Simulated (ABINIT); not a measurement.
# HgSe (F-43m) in ABINIT: a series of runs

One crystal, HgSe, is run at these levels: PBEsol; tasks: relaxation of cell and atoms, single point.

All numbers are computed with ABINIT 10.8.3 (patched build); they aren't measurements. Logs are shortened: lines on timing, memory, paths and dates and some standing lists are left out, and cuts for length are marked. The log counts tension as positive stress, the text compression.

## (1) The crystal as given

The structure is cubic, space group F-43m (No. 216). Conventional cell: a = 6.078 Å, b = 6.078 Å, c = 6.078 Å, α = 90.00°, β = 90.00°, γ = 90.00°. Hg (site symmetry -43m) has 4 Se at 2.63 Å as nearest neighbours. Se (site symmetry -43m) has 4 Hg at 2.63 Å as nearest neighbours.

## (2) Relaxation of cell and atoms, PBEsol

File run.abi:

```
# Pseudopotentials
pp_dirpath "./"
pseudos "Hg.upf, Se.upf"

# Structure
acell 3*1.0 Angstrom
rprim
     0.0000000000     3.0390000000     3.0390000000
     3.0390000000     0.0000000000     3.0390000000
     3.0390000000     3.0390000000     0.0000000000
ntypat 2
znucl 80 34
natom 2
typat 1 2
chkprim 0
chksymtnons 0
tolsym 1.0e-6
xred
            0.0            0.0            0.0
            3/4            3/4            3/4

# Plane-wave basis
ecut 43.0
ecutsm 0.5

# k points
kptopt 1
ngkpt 6 6 6
nshiftk 1
shiftk 0.0 0.0 0.0

# Exchange and correlation
ixc -116133

# Bands and occupations
nband 22
occopt 3
tsmear 0.00183747

# SCF cycle
nstep 80
tolvrs 1.0e-12

# Output
iomode 3
prteig 0
prtebands 0
prtwf 0
prtden 0

# Relaxation
ionmov 2
optcell 2
ntime 50
tolmxf 2.0e-5
dilatmx 1.08
```

Potentials or basis: PseudoDojo NC SR PBEsol v0.4.1 standard.

The run is started by

```sh
mpirun --bind-to none -np 4 abinit run.abi > log 2>&1
```

run.abo:

```text
.Version 10.8.3 of ABINIT
 Symmetries : space group F-4 3 m (#216); Bravais cF (face-center cubic)
================================================================================
 Values of the parameters that define the memory need of the present run
     intxc =       0    ionmov =       2      iscf =       7    lmnmax =       7
     lnmax =       7     mgfft =      54  mpssoang =       4    mqgrid =    3001
     natom =       2  nloc_mem =       1    nspden =       1   nspinor =       1
    nsppol =       1      nsym =      24    n1xccc =    2501    ntypat =       2
    occopt =       3   xclevel =       2
       mpw =        6460          nfft =      157464          nkpt =          16
================================================================================
================================================================================

--------------------------------------------------------------------------------
------------- Echo of variables that govern the present computation ------------
--------------------------------------------------------------------------------
 -outvars: echo values of preprocessed input variables --------
            acell      1.8897261259E+00  1.8897261259E+00  1.8897261259E+00 Bohr
              amu      2.00590000E+02  7.89600000E+01
          chkprim           0
      chksymtnons           0
          dilatmx      1.08000000E+00
             ecut      4.30000000E+01 Hartree
           ecutsm      5.00000000E-01 Hartree
           ionmov           2
              ixc     -116133
         kptrlatt        6    0    0      0    6    0      0    0    6
          kptrlen      4.87299332E+01
            natom           2
            nband          22
            ngfft          54      54      54
             nkpt          16
            nstep          80
             nsym          24
            ntime          50
           ntypat           2
           occopt           3
          optcell           2
           prtden           0
        prtebands           0
           prteig           0
            prtwf           0
            rprim      0.0000000000E+00  3.0390000000E+00  3.0390000000E+00
                       3.0390000000E+00  0.0000000000E+00  3.0390000000E+00
                       3.0390000000E+00  3.0390000000E+00  0.0000000000E+00
          spgroup         216
           tolmxf      2.00000000E-05
           tolsym      1.00000000E-06
           tolvrs      1.00000000E-12
           tsmear      1.83747000E-03 Hartree
            typat      1  2
           xangst      0.0000000000E+00  0.0000000000E+00  0.0000000000E+00
                       4.5585000000E+00  4.5585000000E+00  4.5585000000E+00
            xcart      0.0000000000E+00  0.0000000000E+00  0.0000000000E+00
                       8.6143165450E+00  8.6143165450E+00  8.6143165450E+00
             xred      0.0000000000E+00  0.0000000000E+00  0.0000000000E+00
                       7.5000000000E-01  7.5000000000E-01  7.5000000000E-01
            znucl       80.00000   34.00000

================================================================================

 chkinp: Checking input parameters for consistency.

================================================================================
== DATASET  1 ==================================================================

--- !DatasetInfo
iteration_state: {dtset: 1, }
dimensions: {natom: 2, nkpt: 16, mband: 22, nsppol: 1, nspinor: 1, nspden: 1, mpw: 6460, }
cutoff_energies: {ecut:  43.0, pawecutdg:  -1.0, }
electrons: {nelect:   3.60000000E+01, charge:   0.00000000E+00, occopt:   3.00000000E+00, tsmear:   1.83747000E-03, }
meta: {optdriver: 0, ionmov: 2, optcell: 2, iscf: 7, paral_kgb: 0, }
...

 Real(R)+Recip(G) space primitive vectors, cartesian coordinates (Bohr,Bohr^-1):
 R(1)=  0.0000000  5.7428777  5.7428777  G(1)= -0.0870644  0.0870644  0.0870644
 R(2)=  5.7428777  0.0000000  5.7428777  G(2)=  0.0870644 -0.0870644  0.0870644
 R(3)=  5.7428777  5.7428777  0.0000000  G(3)=  0.0870644  0.0870644 -0.0870644
 Unit cell volume ucvol=  3.7880761E+02 bohr^3
 Angles (23,13,12)=  6.00000000E+01  6.00000000E+01  6.00000000E+01 degrees

 getcut: wavevector=  0.0000  0.0000  0.0000  ngfft=  54  54  54
         ecut(hartree)=     50.155   => boxcut(ratio)=   2.08629

--- Pseudopotential description ------------------------------------------------
- pspini: atom type   1  psp file is ./Hg.upf
  80.00000  20.00000  180301                  znucl, zion, pspdat
12 -116133 3 -1 1246                          pspcod,pspxc,lmax,lloc,mmax
     nproj     2     2     2     1

- pspini: atom type   2  psp file is ./Se.upf
  34.00000  16.00000  180301                  znucl, zion, pspdat
12 -116133 2 -1 1198                          pspcod,pspxc,lmax,lloc,mmax
     nproj     2     2     2     0

   2.14932197E+03                                ecore*ucvol(ha*bohr**3)
--------------------------------------------------------------------------------

================================================================================

=== [ionmov= 2] Broyden-Fletcher-Goldfarb-Shanno method (forces)
================================================================================

--- Iteration: ( 1/50) Internal Cycle: (1/1)
--------------------------------------------------------------------------------

---SELF-CONSISTENT-FIELD CONVERGENCE--------------------------------------------

--- !BeginCycle
iteration_state: {dtset: 1, itime: 1, icycle: 1, }
solver: {iscf: 7, nstep: 80, nline: 4, wfoptalg: 0, }
tolerances: {tolvrs: 1.00E-12, }
...

     iter   Etot(hartree)      deltaE(h)  residm     vres2
 ETOT  1  -287.12481082756    -2.871E+02 1.579E+00 2.658E+02
 ETOT  2  -287.66921290830    -5.444E-01 1.454E-02 7.481E+01
 ETOT  3  -287.67619970188    -6.987E-03 1.337E-03 1.007E+00
 ETOT  4  -287.67628906372    -8.936E-05 5.611E-04 1.169E-01
 ETOT  5  -287.67629490214    -5.838E-06 8.111E-05 1.002E-02
 ETOT  6  -287.67629505433    -1.522E-07 4.039E-05 1.101E-03
 ETOT  7  -287.67629510145    -4.712E-08 5.254E-06 3.031E-05
 ETOT  8  -287.67629510326    -1.808E-09 4.433E-06 8.660E-07
 ETOT  9  -287.67629510328    -2.404E-11 5.911E-07 8.900E-08
 ETOT 10  -287.67629510330    -1.597E-11 4.984E-07 1.830E-09
 ETOT 11  -287.67629510328     1.302E-11 6.719E-08 1.805E-11
 ETOT 12  -287.67629510328     1.705E-13 5.684E-08 4.968E-13
[... 351 lines left out ...]
 Gradient of E wrt nuclear positions in reduced coordinates (gred)
 -5.04870979341447E-29 -5.04870979341447E-29  5.04870979341447E-29
  5.04870979341447E-29  5.04870979341447E-29 -5.04870979341447E-29
 Scale of Primitive Cell (acell) [bohr]
  8.19435814701726E+00  8.19435814701727E+00  8.19435814701727E+00
 Real space primitive translations (rprimd) [bohr]
  0.00000000000000E+00  5.79428621322714E+00  5.79428621322714E+00
  5.79428621322714E+00  0.00000000000000E+00  5.79428621322714E+00
  5.79428621322714E+00  5.79428621322714E+00  0.00000000000000E+00
 Unitary Cell Volume (ucvol) [Bohr^3]=  3.89071865032789E+02
 Angles (23,13,12)= [degrees]
  6.00000000000000E+01  6.00000000000000E+01  6.00000000000000E+01
 Lengths [Bohr]
  8.19435814701726E+00  8.19435814701727E+00  8.19435814701727E+00
 Stress tensor in cartesian coordinates (strten) [Ha/bohr^3]
 -6.14372996313867E-08  0.00000000000000E+00  0.00000000000000E+00
  0.00000000000000E+00 -6.14372996261825E-08  0.00000000000000E+00
  0.00000000000000E+00  0.00000000000000E+00 -6.14372996296519E-08
 Total energy (etotal) [Ha]= -2.87676546594486E+02

 Difference of energy with previous step (new-old):
           Absolute (Ha)=-3.35198E-07
           Relative     =-1.16519E-09

 At Broyd/MD step   4, gradients are converged :
  max grad (force/stress) = 6.1437E-06 < tolmxf= 2.0000E-05 ha/bohr (free atoms)

================================================================================

 ----iterations are completed or convergence reached----

 Mean square residual over all n,k,spin=   39.068E-14; max=  12.402E-11
 reduced coordinates (array xred) for    2 atoms
       0.000000000000      0.000000000000     -0.000000000000
       0.750000000000      0.750000000000      0.750000000000
 rms dE/dt=  9.8129E-29; max dE/dt=  1.3463E-28; dE/dt below (all hartree)
    1       0.000000000000      0.000000000000     -0.000000000000
    2       0.000000000000      0.000000000000     -0.000000000000

 cartesian coordinates (angstrom) at end:
    1     -0.00000000000000    -0.00000000000000     0.00000000000000
    2      4.59930632311364     4.59930632311364     4.59930632311364

 cartesian forces (hartree/bohr) at end:
    1     -0.00000000000000    -0.00000000000000     0.00000000000000
    2      0.00000000000000     0.00000000000000    -0.00000000000000
 frms,max,avg= 8.3423073E-30 1.3069884E-29   0.000E+00  0.000E+00  0.000E+00 h/b

 cartesian forces (eV/Angstrom) at end:
    1     -0.00000000000000    -0.00000000000000     0.00000000000000
    2      0.00000000000000     0.00000000000000    -0.00000000000000
 frms,max,avg= 4.2897869E-28 6.7208044E-28   0.000E+00  0.000E+00  0.000E+00 e/A
 length scales=  8.194358147017  8.194358147017  8.194358147017 bohr
              =  4.336267586437  4.336267586437  4.336267586437 angstroms
 Fermi (or HOMO) energy (hartree) =   0.16229   Average Vxc (hartree)=  -0.35855
 Eigenvalues (hartree) for nkpt=  16  k points:
 kpt#   1, nband= 22, wtk=  0.00463, kpt=  0.0000  0.0000  0.0000 (reduced coord)
  -4.05190   -2.15136   -2.15136   -2.15136   -1.58515   -1.58515   -1.58515   -1.58503
  -1.58503   -0.32851   -0.09695   -0.09695   -0.09695   -0.07088   -0.07088    0.12162
   0.16089    0.16089    0.16089    0.36153    0.36153    0.36153
      occupation numbers for kpt#   1
   2.00000    2.00000    2.00000    2.00000    2.00000    2.00000    2.00000    2.00000
   2.00000    2.00000    2.00000    2.00000    2.00000    2.00000    2.00000    2.00000
   1.36397    1.36397    1.36397    0.00000    0.00000    0.00000
 prteigrs : prtvol=0 or 1, do not print more k-points.

--- !EnergyTerms
iteration_state     : {dtset: 1, itime: 4, icycle: 1, }
comment             : Components of total free energy in Hartree
kinetic             :  1.26010902272156E+02
hartree             :  8.91685874910144E+01
xc                  : -5.13981804703874E+01
Ewald energy        : -1.51912954066676E+02
psp_core            :  5.52422872276750E+00
local_psp           : -2.58498364566554E+02
non_local_psp       : -4.65707285982955E+01
internal            : -2.87676509215975E+02
'-kT*entropy'       : -3.73785112110886E-05
total_energy        : -2.87676546594486E+02
total_energy_eV     : -7.82807762329252E+03
band_energy         : -3.78678475136847E+01
...

 Cartesian components of stress tensor (hartree/bohr^3)
  sigma(1 1)= -6.14372996E-08  sigma(3 2)=  0.00000000E+00
  sigma(2 2)= -6.14372996E-08  sigma(3 1)=  0.00000000E+00
  sigma(3 3)= -6.14372996E-08  sigma(2 1)=  0.00000000E+00

-Cartesian components of stress tensor (GPa)         [Pressure=  1.8075E-03 GPa]
- sigma(1 1)= -1.80754776E-03  sigma(3 2)=  0.00000000E+00
- sigma(2 2)= -1.80754776E-03  sigma(3 1)=  0.00000000E+00
- sigma(3 3)= -1.80754776E-03  sigma(2 1)=  0.00000000E+00

== END DATASET(S) ==============================================================
================================================================================

 -outvars: echo values of variables after computation  --------
            acell      8.1943581470E+00  8.1943581470E+00  8.1943581470E+00 Bohr
           etotal     -2.8767654659E+02
            fcart     -4.3566278983E-30 -4.3566278983E-30  1.3069883695E-29
                       4.3566278983E-30  4.3566278983E-30 -1.3069883695E-29
            rprim      0.0000000000E+00  7.0710678119E-01  7.0710678119E-01
                       7.0710678119E-01  0.0000000000E+00  7.0710678119E-01
                       7.0710678119E-01  7.0710678119E-01  0.0000000000E+00
           strten     -6.1437299631E-08 -6.1437299626E-08 -6.1437299630E-08
                       0.0000000000E+00  0.0000000000E+00  0.0000000000E+00
           xangst     -7.1170461757E-29 -7.1170461757E-29  2.1351138527E-28
                       4.5993063231E+00  4.5993063231E+00  4.5993063231E+00
             xred      3.4816889266E-29  3.4816889266E-29 -5.8028148777E-29
                       7.5000000000E-01  7.5000000000E-01  7.5000000000E-01
 Calculation completed.
```

Wall time 1.7 min (4 MPI ranks of Arm Neoverse V2, shared host); peak memory 0.44 GiB.

What came out:

```yaml
Free_energy: -7828.0776 eV
Relaxed_volume: 28.83 Å³/atom
Relaxed_cell: a = 4.336 Å, b = 4.336 Å, c = 4.336 Å, α = 60.00°, β = 60.00°, γ = 60.00°
Space_group_after_relaxing_to_0.05_Å: F-43m (No. 216)
Energy_gained_by_relaxing: 3.4 meV/atom
Ionic_steps: 4
Pressure_after_relaxing: 0.0 GPa
Band_gap_on_the_k_mesh: none (metal or under the smearing width)
```

The path:
| step | energy change (eV) | largest force (eV/Å) | pressure (GPa) | volume (Å³) |
| --- | --- | --- | --- | --- |
| 1 | 0.0000 | 0.0000 | 1.48 | 56.13 |
| 2 | -0.0021 | 0.0000 | 1.22 | 56.39 |
| 3 | -0.0068 | 0.0000 | 0.05 | 57.60 |
| 4 | -0.0068 | 0.0000 | 0.00 | 57.65 |

Final structure:
```cif
data_structure
_symmetry_space_group_name_H-M 'P 1'
_symmetry_Int_Tables_number 1
_cell_length_a 4.3363
_cell_length_b 4.3363
_cell_length_c 4.3363
_cell_angle_alpha 60.000
_cell_angle_beta 60.000
_cell_angle_gamma 60.000
_cell_volume 57.65
loop_
_atom_site_label
_atom_site_type_symbol
_atom_site_fract_x
_atom_site_fract_y
_atom_site_fract_z
_atom_site_occupancy
Hg1 Hg 0.00000 0.00000 0.00000 1
Se1 Se 0.75000 0.75000 0.75000 1
```

The run has no spin-orbit coupling, so splittings on Hg are missing. Zero-point motion and thermal expansion aren't in these numbers.

[end of part 1 of 2]
